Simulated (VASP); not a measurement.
**Native point defects of Te2Mo**

Which native defect is cheapest in Te2Mo, and how does that change with the growth condition? The start is a cell from a database of measured crystal structures.

Method: LDA, no spin polarisation; plane waves and PAW (Te, Mo), in the first sound run; inputs show where later runs differ, in VASP 6.6.1.

**What experiment says.**

“MBE growth of 2H-MoTe2 and 1T'-MoTe2 on 3D substrates” (2017, arxiv:1705.00651) quotes from earlier work for MoTe2, 2H (bulk crystal, literature): lattice constant a 3.52085 Å [literature value quoted for comparison]; lattice constant c 13.9664 Å [literature value quoted for comparison].

“Surface transport and band gap structure of exfoliated 2H-MoTe2 crystals” (2014, arxiv:1407.1219) reports for MoTe2, 2H (alpha), by scanning tunneling spectroscopy (um-thick flakes cleaved in ultrahigh vacuum, 77 K): band gap (smallest (indirect) quasiparticle gap from STS band onsets) 0.96 ± 0.02 eV [Surface tunneling gap from averaged dI/dV curve, with band onsets linearly extrapolated …].

**1. The host crystal**

It takes space group P6_3/mmc (No. 194, hexagonal). Conventional cell: a = 3.518 Å, b = 3.518 Å, c = 13.974 Å, α = 90.00°, β = 90.00°, γ = 120.00°. Nearest to Te lie 3 Mo at 2.72 Å. Nearest to Mo lie 6 Te at 2.72 Å. Farther neighbours and most contacts between anions are not listed.

Structure file:

```xyz
6
Lattice="3.5182 0.0000 0.0000 -1.7591 3.0469 0.0000 0.0000 0.0000 13.9736" Properties=species:S:1:pos:R:3 pbc="T T T"
Te    1.7591    1.0156    5.2960
Te    0.0000    2.0312   12.2828
Te    1.7591    1.0156    1.6908
Te    0.0000    2.0312    8.6776
Mo    1.7591    1.0156   10.4802
Mo    0.0000    2.0312    3.4934
```

**2. The host at zero pressure**

The later steps need the crystal at this functional's own lattice; a raised cutoff keeps the stress reliable while the cell changes.

File INCAR:

```
SYSTEM = Te2Mo
PREC = Accurate
ENCUT = 350
EDIFF = 1E-06
NELM = 120
ISMEAR = 0
SIGMA = 0.05
LREAL = .FALSE.
ALGO = Normal
GGA = CA
NBANDS = 24
LASPH = .TRUE.
LORBIT = 11
LWAVE = .FALSE.
LCHARG = .FALSE.
KPAR = 8
IBRION = 2
NSW = 40
ISIF = 3
EDIFFG = -0.02
POTIM = 0.4
```

File POSCAR:

```
Te2Mo
1.0
    3.5182000000      0.0000000000      0.0000000000
   -1.7591000000      3.0468505756      0.0000000000
    0.0000000000      0.0000000000     13.9736000000
Te Mo
4 2
Direct
    0.6666666667      0.3333333333      0.3790000000
    0.3333333333      0.6666666667      0.8790000000
    0.6666666667      0.3333333333      0.1210000000
    0.3333333333      0.6666666667      0.6210000000
    0.6666666667      0.3333333333      0.7500000000
    0.3333333333      0.6666666667      0.2500000000
```

File KPOINTS:

```
Automatic mesh
0
Gamma
6 6 2
0 0 0
```

The projector-augmented-wave data sets are Te and Mo (LDA family, release 64).

Launch:

```console
$ mpirun -np 8 vasp_std
```

Log:

```text
[banner, memory and clock lines left out]
running    8 mpi-ranks, on    1 nodes
 distrk:  each k-point on    1 cores,    8 groups
 distr:  one band on    1 cores,    1 groups

 POSCAR found type information on POSCAR TeMo
 POSCAR found :  2 types and       6 ions
|                                                                             |
|           W    W    AA    RRRRR   N    N  II  N    N   GGGG   !!!           |
|           W    W   A  A   R    R  NN   N  II  NN   N  G    G  !!!           |
|           W    W  A    A  R    R  N N  N  II  N N  N  G       !!!           |
|           W WW W  AAAAAA  RRRRR   N  N N  II  N  N N  G  GGG   !            |
|           WW  WW  A    A  R   R   N   NN  II  N   NN  G    G                |
|           W    W  A    A  R    R  N    N  II  N    N   GGGG   !!!           |
|                                                                             |
|     For optimal performance we recommend to set                             |
|       NCORE = 2 up to number-of-cores-per-socket                            |
|     NCORE specifies how many cores store one orbital (NPAR=cpu/NCORE).      |
|     This setting can greatly improve the performance of VASP for DFT.       |
|     The default, NCORE=1 might be grossly inefficient on modern             |
|     multi-core architectures or massively parallel machines. Do your        |
|     Unfortunately you need to use the default for GW and RPA                |
|     calculations (for HF NCORE is supported but not extensively tested      |
|     yet).                                                                   |
|                                                                             |

 LDA part: xc-table for (Slater(with rela. corr.)+CA(PZ))
 , standard interpolation
 POSCAR, INCAR and KPOINTS ok, starting setup
 FFT: planning ... GRIDC
 FFT: planning ... GRID_SOFT
 FFT: planning ... GRID
 WAVECAR not read
 entering main loop
       N       E                     dE             d eps       ncg     rms          rms(c)
DAV:   1     0.127783426851E+03    0.12778E+03   -0.11343E+04   672   0.912E+02
DAV:   2    -0.333841946229E+02   -0.16117E+03   -0.15465E+03   944   0.184E+02
DAV:   3    -0.425860267225E+02   -0.92018E+01   -0.91252E+01   872   0.469E+01
DAV:   4    -0.427956140968E+02   -0.20959E+00   -0.20913E+00   960   0.766E+00
DAV:   5    -0.427984227146E+02   -0.28086E-02   -0.28081E-02   872   0.809E-01    0.224E+01
DAV:   6    -0.418737015344E+02    0.92472E+00   -0.66486E+00   856   0.111E+01    0.934E+00
DAV:   7    -0.418661732716E+02    0.75283E-02   -0.77640E+00   832   0.124E+01    0.696E+00
DAV:   8    -0.413702778032E+02    0.49590E+00   -0.15712E+00   856   0.579E+00    0.258E+00
DAV:   9    -0.413582052651E+02    0.12073E-01   -0.25961E-01   936   0.233E+00    0.868E-01
DAV:  10    -0.413552954249E+02    0.29098E-02   -0.25837E-02   912   0.798E-01    0.310E-01
DAV:  11    -0.413552965747E+02   -0.11498E-05   -0.47296E-03   912   0.322E-01    0.153E-01
DAV:  12    -0.413550514991E+02    0.24508E-03   -0.13544E-03   920   0.172E-01    0.243E-02
DAV:  13    -0.413550486179E+02    0.28812E-05   -0.53778E-05   920   0.410E-02    0.214E-02
DAV:  14    -0.413550483469E+02    0.27103E-06   -0.55608E-06   872   0.109E-02
   1 F= -.41355048E+02 E0= -.41355048E+02  d E =-.413550E+02
 curvature:   0.00 expect dE= 0.000E+00 dE for cont linesearch  0.000E+00
 trial: gam= 0.00000 g(F)=  0.141E-01 g(S)=  0.180E+00 ort = 0.000E+00 (trialstep = 0.100E+01)
 search vector abs. value=  0.194E+00
 bond charge predicted
       N       E                     dE             d eps       ncg     rms          rms(c)
DAV:   1    -0.416005553752E+02   -0.24551E+00   -0.80168E+00   680   0.147E+01    0.578E+00
DAV:   2    -0.414106472342E+02    0.18991E+00   -0.44631E-01   712   0.351E+00    0.196E+00
DAV:   3    -0.413501920245E+02    0.60455E-01   -0.20724E-01   896   0.199E+00    0.159E+00
DAV:   4    -0.413355414778E+02    0.14651E-01   -0.43596E-02   864   0.103E+00    0.684E-01
DAV:   5    -0.413305945784E+02    0.49469E-02   -0.94568E-03   776   0.439E-01    0.425E-01
DAV:   6    -0.413300176135E+02    0.57696E-03   -0.11896E-03   960   0.167E-01    0.206E-01
DAV:   7    -0.413295951767E+02    0.42244E-03   -0.20846E-03   856   0.213E-01    0.516E-02
DAV:   8    -0.413295998215E+02   -0.46448E-05   -0.95552E-05   800   0.540E-02    0.275E-02
DAV:   9    -0.413295986009E+02    0.12206E-05   -0.11789E-05   872   0.158E-02    0.180E-02
DAV:  10    -0.413295979517E+02    0.64923E-06   -0.13829E-06   400   0.583E-03
   2 F= -.41329598E+02 E0= -.41329598E+02  d E =0.254504E-01
[... from here on, the cycles between the ionic steps are left out ...]
   3 F= -.41399873E+02 E0= -.41399873E+02  d E =-.448251E-01
   4 F= -.41404816E+02 E0= -.41404816E+02  d E =-.494235E-02
   5 F= -.41405619E+02 E0= -.41405619E+02  d E =-.574603E-02
   6 F= -.41406260E+02 E0= -.41406260E+02  d E =-.640901E-03
   7 F= -.41407728E+02 E0= -.41407728E+02  d E =-.210886E-02
   8 F= -.41408419E+02 E0= -.41408419E+02  d E =-.279908E-02
   9 F= -.41408630E+02 E0= -.41408630E+02  d E =-.211648E-03
  10 F= -.41408943E+02 E0= -.41408943E+02  d E =-.524455E-03
  11 F= -.41408949E+02 E0= -.41408949E+02  d E =-.529989E-03
  12 F= -.41408947E+02 E0= -.41408947E+02  d E =-.528618E-03
  13 F= -.41408991E+02 E0= -.41408991E+02  d E =-.436195E-04
 ZBRENT: can't locate minimum, use default step
 trial-energy change:   -0.000044  1 .order   -0.000042   -0.000043   -0.000040
 step:   0.5893(harm=  1.7142)  dis= 0.00145  next Energy=   -41.409200 (dE=-0.253E-03)
 bond charge predicted
       N       E                     dE             d eps       ncg     rms          rms(c)
DAV:   1    -0.414092118755E+02   -0.22104E-03   -0.84391E-03   672   0.422E-01    0.904E-02
DAV:   2    -0.414091327336E+02    0.79142E-04   -0.60773E-04   712   0.128E-01    0.539E-02
DAV:   3    -0.414091038950E+02    0.28839E-04   -0.84968E-05   880   0.463E-02    0.201E-02
DAV:   4    -0.414090897832E+02    0.14112E-04   -0.67537E-05   688   0.351E-02    0.284E-02
DAV:   5    -0.414090895936E+02    0.18963E-06   -0.23609E-06   528   0.866E-03
  14 F= -.41409090E+02 E0= -.41409090E+02  d E =-.142412E-03
 curvature:  -1.62 expect dE=-0.687E-04 dE for cont linesearch -0.314E-04
 trial: gam=-0.22773 g(F)=  0.630E-06 g(S)=  0.417E-04 ort = 0.149E-03 (trialstep = 0.236E+00)
 search vector abs. value=  0.341E-04
 reached required accuracy - stopping structural energy minimisation
```

Run time: 68 s. Hardware: 8 MPI ranks of Intel Xeon Platinum 8375C at 2.90GHz (Ice Lake), shared host; peak memory 1.7 GiB; 8.3 min of CPU time.

The logs omit lines about the potential files and the build; timing stands in the text.

From OUTCAR (step 2):

```text
ion  position               nearest neighbor table
   1  0.667  0.333  0.379-   6 2.72   6 2.72   6 2.72   3 3.61
   2  0.333  0.667  0.879-   5 2.72   5 2.72   5 2.72   4 3.61
   3  0.667  0.333  0.121-   6 2.72   6 2.72   6 2.72   1 3.61
   4  0.333  0.667  0.621-   5 2.72   5 2.72   5 2.72   2 3.61
   5  0.667  0.333  0.750-   2 2.72   4 2.72   2 2.72   4 2.72   2 2.72   4 2.72
   6  0.333  0.667  0.250-   1 2.72   3 2.72   1 2.72   3 2.72   1 2.72   3 2.72

  LATTYP: Found a hexagonal cell.
 ALAT       =     3.5182000000
 C/A-ratio  =     3.9718037633

 Subroutine GETGRP returns: Found 24 space group operations
 (whereof 12 operations were pure point group operations)

The static configuration has the point symmetry D_3d.
 The point group associated with its full space group is D_6h.

 Found     14 irreducible k-points:

   k-points           NKPTS =     14   k-points in BZ     NKDIM =     14   number of bands    NBANDS=     24

   dimension x,y,z NGX =    24 NGY =   24 NGZ =   90
   dimension x,y,z NGXF=    48 NGYF=   48 NGZF=  180

   ENCUT  =  350.0 eV  25.72 Ry    5.07 a.u.   5.37  5.37 21.32*2*pi/ulx,y,z

   NELECT =      36.0000    total number of electrons

 k-points in reciprocal lattice and weights: Automatic mesh
   0.00000000  0.00000000  0.00000000       0.014
   0.16666667  0.00000000  0.00000000       0.083
   0.33333333  0.00000000  0.00000000       0.083
   0.50000000  0.00000000  0.00000000       0.042
   0.16666667  0.16666667  0.00000000       0.083
   0.33333333  0.16666667  0.00000000       0.167
   0.33333333  0.33333333  0.00000000       0.028
   0.00000000  0.00000000  0.50000000       0.014
   0.16666667  0.00000000  0.50000000       0.083
[...]
0.33333333  0.16666667  0.50000000       0.167
   0.33333333  0.33333333  0.50000000       0.028

 average (electrostatic) potential at core
       1 -87.6210       2 -87.6210       3 -87.6210       4 -87.6210       5 -36.0454
       6 -36.0454

 E-fermi :   7.6380

 k-point     1 :       0.0000    0.0000    0.0000
  band No.  band energies     occupation
    ...
     14       6.3275      2.00000
     15       6.3690      2.00000
     16       6.3690      2.00000
     17       7.2156      2.00000
     18       7.4154      2.00000
     19      10.4425      0.00000
     20      10.4425      0.00000
     21      10.6100      0.00000
     22      10.6100      0.00000
     23      10.6575      0.00000
    ...

 k-point     2 :       0.1667    0.0000    0.0000
  band No.  band energies     occupation
    ...
     14       5.9184      2.00000
     15       6.1524      2.00000
     16       6.2705      2.00000
     17       6.9340      2.00000
     18       7.2123      2.00000
     19       9.2764      0.00000
     20       9.5443      0.00000
     21       9.5667      0.00000
     22       9.8371      0.00000
     23       9.8608      0.00000
    ...

 k-point     3 :       0.3333    0.0000    0.0000
  band No.  band energies     occupation
    ...
     14       5.9881      2.00000
     15       6.0743      2.00000
     16       6.2545      2.00000
     17       6.5112      2.00000
     18       6.6888      2.00000
     19       8.5025      0.00000
     20       8.9293      0.00000
     21       9.1557      0.00000
     22       9.2234      0.00000
     23       9.6131      0.00000
    ...

  Total        0.0374077      0.0374077      0.0607539     -0.0000000      0.0000000     -0.0000000
  in kB        0.4191842      0.4191842      0.6807973     -0.0000000      0.0000000     -0.0000000
  external PRESSURE =       0.5063886 kB  Pullay stress =       0.0000000 kB

  energy-cutoff  :      350.00
  volume of cell :      142.98
      direct lattice vectors                 reciprocal lattice vectors
     3.470236655  0.000000000  0.000000000     0.288164785  0.166372016 -0.000000000
    -1.735118327  3.005313100 -0.000000000    -0.000000000  0.332744033 -0.000000000
     0.000000000  0.000000000 13.709380532    -0.000000000  0.000000000  0.072942756

 POSITION                                       TOTAL-FORCE (eV/Angst)
 -----------------------------------------------------------------------------------
      1.73512      1.00177      5.22362        -0.000000      0.000000     -0.002019
     -0.00000      2.00354     12.07831        -0.000000      0.000000     -0.002019
      1.73512      1.00177      1.63107         0.000000      0.000000      0.002019
     -0.00000      2.00354      8.48576         0.000000     -0.000000      0.002019
      1.73512      1.00177     10.28204        -0.000000      0.000000      0.000000
     -0.00000      2.00354      3.42735         0.000000     -0.000000      0.000000
 -----------------------------------------------------------------------------------
    total drift:                               -0.000000      0.000000     -0.000000

  FREE ENERGIE OF THE ION-ELECTRON SYSTEM (eV)
  ---------------------------------------------------
  free  energy   TOTEN  =       -41.4090895936 eV

  energy  without entropy=      -41.4090895936  energy(sigma->0) =      -41.40908959

 reached required accuracy - stopping structural energy minimisation

 total charge
# of ion       s       p       d       tot
------------------------------------------
    1        1.392   1.995   0.073   3.460
    2        1.392   1.995   0.073   3.460
    3        1.392   1.995   0.073   3.460
    4        1.392   1.995   0.073   3.460
    5        0.372   0.461   4.436   5.269
    6        0.372   0.461   4.436   5.269
--------------------------------------------------
tot          6.314   8.900   9.164  24.378

[... 3 further parts left out ...]
```

This run has no spin polarisation, so a moment on Mo, if there is one, isn't seen. The gap is read on the k-mesh alone, so it is an upper bound where the band edges lie off the mesh. The data set Mo keeps the semicore shell frozen, which is cheaper and a little less accurate. The run keeps the 24 symmetry operations of its start, so it cannot find a distortion of lower symmetry.

Step by step:

```csv
step,energy less that of the first step (eV),largest force (eV/Å),pressure (GPa),volume (Å³)
1,0.0000,0.3024,-3.26,149.79
2,0.0254,0.7795,4.30,141.14
3,-0.0448,0.1531,-0.16,145.85
4,-0.0498,0.0833,-0.09,145.23
5,-0.0506,0.0428,-0.06,144.86
6,-0.0512,0.0448,-0.02,144.65
7,-0.0527,0.0517,0.12,144.04
8,-0.0534,0.0640,0.43,142.80
9,-0.0536,0.0511,0.37,142.80
10,-0.0539,0.0126,0.18,142.78
11,-0.0539,0.0060,0.14,142.78
12,-0.0539,0.0042,0.13,142.78
13,-0.0539,0.0028,0.11,142.83
14,-0.0540,0.0020,0.05,142.98
```

| conventional cell, symmetrised | before | after | change |
| --- | --- | --- | --- |
| a (Å) | 3.518 | 3.470 | -1.4 % |
| b (Å) | 3.518 | 3.470 | -1.4 % |
| c (Å) | 13.974 | 13.709 | -1.9 % |
| volume (Å³/atom) | 24.96 | 23.83 | -4.5 % |

The atoms that moved most (Å, as changes of fractional coordinates times the final cell):

```
atom     dx     dy      dz  length
 Te3  0.000  0.000  -0.028   0.028
 Te1  0.000  0.000   0.028   0.028
 Te2  0.000  0.000   0.028   0.028
 Te4  0.000  0.000  -0.028   0.028
```

The relaxed structure:

```cif
data_structure
_symmetry_space_group_name_H-M 'P 1'
_symmetry_Int_Tables_number 1
_cell_length_a 3.4702
_cell_length_b 3.4702
_cell_length_c 13.7094
_cell_angle_alpha 90.000
_cell_angle_beta 90.000
_cell_angle_gamma 120.000
_cell_volume 142.98
loop_
_atom_site_label
_atom_site_type_symbol
_atom_site_fract_x
_atom_site_fract_y
_atom_site_fract_z
_atom_site_occupancy
Te1 Te 0.66667 0.33333 0.38103 1
Te2 Te 0.33333 0.66667 0.88103 1
Te3 Te 0.66667 0.33333 0.11897 1
Te4 Te 0.33333 0.66667 0.61897 1
Mo5 Mo 0.66667 0.33333 0.75000 1
Mo6 Mo 0.33333 0.66667 0.25000 1
```

A gap read on the k-mesh alone can miss the band edges.

Numbers from this step:

```yaml
electronic_cycles: 94
electrons: 36
free_energy_toten: -41.41 eV
fermi_energy: 7.638 eV
labelled_metallic_from_the_levels_on_this_mesh: no
gap_on_the_k_mesh: 0.7531 eV
least_direct_gap_on_the_k_mesh: 1.095 eV
```

The run ended after 14 ionic steps, 0.054 eV below its first step, once forces and stress met EDIFFG = -0.02.

(Continued in part 2 of 15.)

[Lines on the potential files, build, host, timing and source positions are cut from VASP's logs without a mark.]

[Logs are printed without paths, hosts, clocks, repeated set-up lines and the standing remarks that a program may print on its own settings, such as how far it seeks lower states.]

[Hosts, paths, dates, database ids (printed as entryN), source tags and the programs' standing remarks are cut or masked in the printed files.]

[In band tables of VASP the shares of atoms and orbitals are scaled to a sum of 1 inside the atoms' spheres.]

[Runs that stopped without an error message from VASP are left out.]
